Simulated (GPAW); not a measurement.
AgI:

```xyz
2
Lattice="0.0000 3.2365 3.2365 3.2365 0.0000 3.2365 3.2365 3.2365 0.0000" Properties=species:S:1:pos:R:3 pbc="T T T"
I     4.8548    4.8548    4.8548
Ag    0.0000    0.0000    0.0000
```

Measurements of this composition are mostly on another form, of space group No. 229.

Base run:

- Program: GPAW 26.7.0
- Functional: PBEsol
- Potentials or basis: PAW data sets generated in the run's folder for this functional
- Cutoff: 600 eV
- Basis: pw
- k mesh: 7 × 7 × 7
- Occupations: fermi-dirac, width 0.05 eV
- Spin: no spin polarisation
- Hubbard terms: Ag d U = 2 eV

Its results: band gap on the k mesh 1.47 eV, direct; pressure 0.4 GPa.

The run is repeated on the same cell with these changes: hubbard terms from Ag d U = 2 eV to Ag d U = 6 eV. What comes out?

Band gap on the k mesh 1.93 eV, direct; pressure 1.3 GPa.

Caveats: spin-orbit coupling is left out, which moves the levels of the heavy elements.

Cost: of two timed runs behind this (PBEsol+U band structure; inputs of 2 atoms), the shorter needed 90 s of wall time and the longer 1.9 min, on one thread of Intel Xeon Platinum 8375C (Ice Lake). The hosts were shared, so the times are rough.
